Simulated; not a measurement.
CaMn2P2: the effect of starting spin order

CaMn2P2:

```
Mn Ca P
1.0
     3.79455    0.00000    0.00000
    -1.89728    3.28618    0.00000
     0.00000    0.00000    6.78174
Mn Ca P
2 1 2
Cartesian
  1.8973 1.0954 2.5998
  0.0000 2.1908 4.1820
  0.0000 0.0000 0.0000
  0.0000 2.1908 1.9124
  1.8973 1.0954 4.8693
```

The cell is a database's computed one.

Alike in all runs:

* Program: an electronic-structure code
* Task: single point
* Functional: PBEsol
* Potentials or basis: built-in PAW
* Cutoff: 420 eV (not typed: the program's choice for these potentials)
* k mesh: 6 × 6 × 3
* Occupations: fermi-dirac, width 0.05 eV

```tsv
starting spin order	energy over the lowest run (meV/atom)	pressure (GPa)	largest force (eV/Å)	final net moment (μB)	final largest site moment (μB)
non-magnetic	?	?	?	?	?
ferromagnetic	0.0	-5.1	0.32	3.74	1.80
antiferromagnetic	2.6	-1.0	0.30	0.00	2.29
ferrimagnetic	2.6	-1.0	0.30	0.00	2.29
random collinear	2.6	-1.0	0.30	0.00	2.29
```

Question: What does the run with starting spin order non-magnetic give?

Answer: Energy over the lowest run 73.0 meV/atom; pressure -9.6 GPa; largest force 1.19 eV/Å; final net moment 0.00 μB; final largest site moment 0.00 μB.

Caveats: the PAW data sets come from PBE, with cores solved anew for the run's functional, which leaves a small shift of forces and pressure; forces of over 1 eV/Å show positions far from the minimum, so gaps and moduli don't describe the material at rest (some runs).

Runs at the PBE level aren't shown here.

Cost: 5 timed runs behind this (PBEsol single point; inputs of 5 atoms) took 1.5 to 9.8 s of wall time each (median 7.7 s), on 2 threads of Arm Neoverse V2. Launch command: `dft run input.yaml --threads 2 --pin off --max-ram 5632MiB --backend cpu --events-out ev --progress --plain --runs-dir out`. The hosts were shared with other jobs. The program was a development build.
